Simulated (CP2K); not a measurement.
# AlNi under changes of volume

One of the cells (11.956 Å³/atom); the others are scaled copies at fixed shape and fractional positions:

```xyz
2
Lattice="2.8810 0.0000 0.0000 0.0000 2.8810 0.0000 0.0000 0.0000 2.8810" Properties=species:S:1:pos:R:3 pbc="T T T"
Ni    1.4405    1.4405    1.4405
Al    0.0000    0.0000    0.0000
```

| Property | Result |
| --- | --- |
| Program | CP2K 2026.2 |
| Functional | PBEsol |
| Potentials or basis | GTH_POTENTIALS Ni GTH-PBE-q18; POTENTIAL_UZH Al GTH-PBE-q3; TZVP-MOLOPT-SR-GTH, TZVP-MOLOPT-PBE-GTH basis |
| Density cutoff | 8163 eV |
| k mesh | 9 × 9 × 9 |
| Occupations | fermi-dirac, width 0.05 eV |
| Spin | collinear spin, ferromagnetic start |
| Starting moments | [1.0, 0.0] μB |

```csv
volume (Å³/atom),energy over the lowest point (meV/atom),pressure (GPa)
11.239,16.16,9.6
11.478,?,?
11.717,0.00,1.5
11.956,0.36,-1.9
12.196,5.57,-5.0
12.435,15.14,-7.7
12.674,28.62,-10.2
```

Task: What does the run at 11.478 Å³/atom give?

Result: Energy over the lowest point 5.03 meV/atom; pressure 5.3 GPa.

Worked out: A Birch-Murnaghan fit of order 3 (a polynomial in V^(-2/3)) to the other rows has its minimum at 11.82 Å³/atom with B0 = V·E''(V) = 171 GPa and B' = 4.3. It gives 5.07 meV/atom at 11.478 Å³/atom, against the run's 5.03, and -dE/dV = 5.3 GPa, against 5.3.

Energies are extrapolated to zero smearing.

Caveats: the potentials were made for another functional, which shifts forces and pressure; the basis of atomic orbitals isn't converged, which shifts pressures, moduli and gaps.

Cost: 7 timed runs behind this (PBEsol single point; inputs of 2 atoms) needed 91 s to 2.1 min of wall time each (median 1.9 min), on one thread of Intel Xeon Platinum 8259CL (Skylake/Cascade Lake). Launch command: `OMP_NUM_THREADS=1 cp2k.psmp -i alni_eos.inp -o alni_eos.out`. The hosts were shared, so the times are rough.
